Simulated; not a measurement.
CrW (Cmmm); U = 4 eV on Cr d and W d.

```yaml
crystal:
  lattice:
    - [1.52897, -2.19122, 0.00000]
    - [1.52897, 2.19122, 0.00000]
    - [0.00000, 0.00000, 4.21810]
  atoms:
    - { symbol: Cr, position: [0.00000, 0.00000, 0.00000] }
    - { symbol: W, position: [0.50000, 0.50000, 0.50000] }
```

Geometry: a structure from the Materials Project; nothing is relaxed.

Settings: PBE, 11×11×7 k mesh, Fermi–Dirac smearing of 0.03 eV. LAPW is all-electron LAPW. Site moments are integrated in spheres about the atoms. Start moments (μB): Cr1 3, W2 1. DFT+U (Dudarev's form): U = 4.0 eV on Cr d, U = 4.0 eV on W d.

The self-consistent cycle went as follows.

```csv
iteration,Harris–Foulkes energy less the last (meV),density residual (eV),M (μB),∫|m| (μB)
1,-576.114,7.1e+00,2.5169,2.5474
2,279.910,2.0e+00,3.3830,3.4809
3,780.001,2.0e-01,3.1368,3.4642
4,603.521,1.5e-01,3.1233,3.6580
5,453.891,5.1e-02,3.1154,3.8405
6,340.926,7.1e-03,3.0795,3.9761
7,194.303,1.7e-03,3.0443,4.2618
8,131.285,1.1e-03,2.9872,4.3753
9,93.858,8.1e-04,2.9731,4.4487
10,43.917,2.5e-03,2.9165,4.5565
11,9.498,6.6e-03,2.8734,4.7062
12,0.933,2.8e-04,2.7876,4.7901
13,0.086,6.2e-05,2.7580,4.8171
14,0.255,9.8e-05,2.7474,4.8223
15,0.068,2.9e-06,2.7296,4.8370
16,0.010,5.6e-06,2.7192,4.8407
17,-0.020,7.2e-06,2.7135,4.8442
18,-0.025,5.9e-07,2.7094,4.8457
19,-0.025,3.5e-08,2.7090,4.8463
20,-0.025,8.3e-09,2.7092,4.8463
21,-0.025,8.4e-09,2.7092,4.8463
22,189.068,2.3e+00,-0.7409,2.0308
23,898.645,3.9e-02,-0.7297,2.3010
24,24.305,3.4e-03,-2.4817,4.8551
25,0.906,2.4e-04,-2.6545,4.8709
26,0.000,5.4e-07,-2.6996,4.8525
```

Site moments (μB): Cr1 3.57, W2 -0.96. Cell moment 2.71 μB.

Spin–orbit coupling is left out although heavy atoms are present. The magnetic state is the one that this cell and start allow. It needn't be the compound's measured order, which may need a larger cell or be absent.

Cost: the run behind this (2 atoms in its input) needed 13 min of wall time on one thread of Arm Neoverse V1, with a peak memory of 2 GiB. Command: `dft run input.yaml --threads 1 --pin off --max-ram 3072MiB --backend cpu --events-out ev --progress --plain --runs-dir out`. The host was shared, so the time is rough. The program was a development build.
